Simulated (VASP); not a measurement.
TiO:

```xyz
2
Lattice="3.0310 0.0000 0.0000 -1.5155 2.6249 0.0000 0.0000 0.0000 3.2377" Properties=species:S:1:pos:R:3 pbc="T T T"
Ti    1.5155    0.8750    0.0000
O     0.0000    0.0000    1.6188
```

Base run:

* Program: VASP 6.6.1
* Functional: revPBE
* Potentials or basis: VASP PAW PBE potentials, release 64 (Ti_sv, O)
* Cutoff: 520 eV
* k mesh: 10 × 10 × 8
* Occupations: fermi-dirac, width 0.05 eV
* Spin: no spin polarisation

Its results: pressure -31.9 GPa.

**Question.** After a change of settings the same cell gave: pressure -39.7 GPa. Which change was it?
A. functional from revPBE to PW91; further incar settings from ALGO = Normal; EDIFF = 1e-06 to ALGO = Fast; EDIFF = 1e-06
B. functional from revPBE to BLYP; further incar settings from ALGO = Normal; EDIFF = 1e-06 to ALGO = Fast; EDIFF = 1e-06
C. functional from revPBE to LAK; further incar settings from ALGO = Normal; EDIFF = 1e-06 to ALGO = Normal; EDIFF = 1e-06; NBANDS = 16
D. functional from revPBE to AM05

**Answer.** D.

AM05 binds more tightly than revPBE, so the same cell stands under less pressure.

Caveats: the pressure on the cell as given is tens of GPa; the PAW data sets were made with another functional, which shifts forces and pressure a little.

Time and hardware: 5 timed runs behind this (inputs of 2 atoms) took 16 s to 1.7 min of wall time each (median 42 s), on one MPI rank of Intel Xeon Platinum 8488C (Sapphire Rapids) or Intel Xeon Platinum 8559C (Emerald Rapids). Of these: revPBE band structure, 16 s; LAK band structure, 1.7 min. This isn't a like-for-like benchmark. The hosts were shared with other jobs.
